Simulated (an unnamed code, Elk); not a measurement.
LiPd: Fourier components of the all-electron density

```xyz
2
Lattice="2.7670 0.0000 0.0000 -1.3835 2.3963 0.0000 0.0000 0.0000 4.1490" Properties=species:S:1:pos:R:3 pbc="T T T"
Li    1.3835    0.7988    0.0000
Pd    0.0000    0.0000    2.0745
```

Atom numbers follow the list: Li1, Pd2.

The cell is COD entry 1540314, as deposited and not checked against the literature; nothing was relaxed.

Spin polarisation is left out, and whether a magnetic state lies lower isn't shown here.

Theory: DFT, PBE, all-electron APW+lo, Dirac cores, scalar-relativistic bands in Elk 11.2.3 with local patches.

The runs use a Γ-centred 12×12×7 k mesh, Fermi–Dirac smearing of 0.0816 eV, R·Kmax = 8 on the mean sphere radius, lmax = 10, no spin polarisation; the unnamed code's LAPW agrees with Elk's plain run of this crystal in finding no gap (where the two part, Elk's levels and gaps are left out).

|F| is in electrons for the cell listed above (2 atoms), for atoms at rest (no thermal factor, no anomalous dispersion); h k l refer to that cell's reciprocal vectors, one member of each set of equal d and |F|.

```tsv
h k l	count	d (Å)	sin θ/λ (1/Å)	F modulus (e)
0 0 1	2	4.1490	0.121	39.68
0 1 0	6	2.3963	0.209	35.60
1 -1 1	12	2.0751	0.241	35.39
0 0 2	2	2.0745	0.241	36.04
1 0 -2	12	1.5684	0.319	29.82
2 -1 0	6	1.3835	0.361	30.01
0 0 3	2	1.3830	0.362	27.20
1 -2 1	12	1.3125	0.381	26.53
2 -2 0	6	1.1981	0.417	25.84
0 1 -3	12	1.1978	0.417	27.01
2 0 1	12	1.1511	0.434	26.43
1 -2 -2	12	1.1510	0.434	?
0 2 2	12	1.0375	0.482	?
0 0 4	2	1.0373	0.482	25.27
1 1 -3	12	0.9781	0.511	22.42
1 0 -4	12	0.9519	0.525	22.54
2 1 0	12	0.9057	0.552	21.88
2 0 3	12	0.9056	0.552	?
3 -2 1	24	0.8849	0.565	22.47
3 -1 2	24	0.8301	0.602	20.79
```

Problem. Fill in the row 2 0 3.

Solution. |F| = 22.82 e.

Problem. Fill in the row 0 2 2.

Solution. |F| = 23.76 e.

Problem. Fill in the row 1 -2 -2.

Solution. |F| = 26.99 e.

Problem. What is F(000)?

Solution. The number of electrons in the cell, 49.

Wall time of the runs with 2 atoms in the input: unnamed code, 89 s on one thread of Arm Neoverse N1. The hosts were shared, so the times are rough. The unnamed code was a development build.
